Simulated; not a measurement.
# Notes on RbCuO2

```
Cu O Rb
1.0
     2.37534    5.97314    0.00000
     2.37534   -5.97314    0.00000
     0.00000    0.00000   -5.39670
Cu O Rb
2 4 2
Cartesian
  0.0000 0.0000 -4.0475
  0.0000 0.0000 -1.3492
  2.3753 -4.7307 0.0000
  2.3753 4.7307 -2.6983
  2.3753 4.7307 0.0000
  2.3753 -4.7307 -2.6983
  2.3753 -2.2937 -4.0475
  2.3753 2.2937 -1.3492
```

Level: r2SCAN, with U_eff = 4.61 eV on Cu d (all-electron-ortho-atomic projectors), collinear spin; 500 eV; 4×4×4 Γ-centred mesh; fermi-dirac occupations (width 0.0378 eV); the program, fixed geometry.

The state carries no moments; the state need not be the lowest.

**Question.** What is the band gap?

**Answer.** The gap is 1.55 eV, indirect or between spins (the least direct gap found is 1.92 eV).

**Question.** Where is the largest force?

**Answer.** The largest is on Cu1 (and as large on other atoms): 0.35 eV/Å, components (0.00, 0.35, 0.00). It makes 47° with the line to a nearest neighbour, O3 at 1.83 Å.

**Question.** Describe some of the short contacts.

**Answer.** Cu–O at 1.83 Å: least valence density 0.89 e/Å³ and ELF 0.30 there. Rb–O at 2.79 Å: least valence density 0.12 e/Å³ and ELF 0.04 there, a closed-shell (ionic or weak) contact. Both are smooth PAW fields, read partly inside the augmentation spheres.

**Question.** Which element gives electrons and which takes them?

**Answer.** Bader charges in e: Rb +0.87, Cu +1.17, O -1.02. In the mean Cu gives up most and O takes most.

Origin: a database entry at a rescaled volume. Caveats: the input typed no starting moments.

Time and hardware: the run behind this (8 atoms in its input) took 89 s (wall time) on one thread (processor not recorded). The program was a development build.
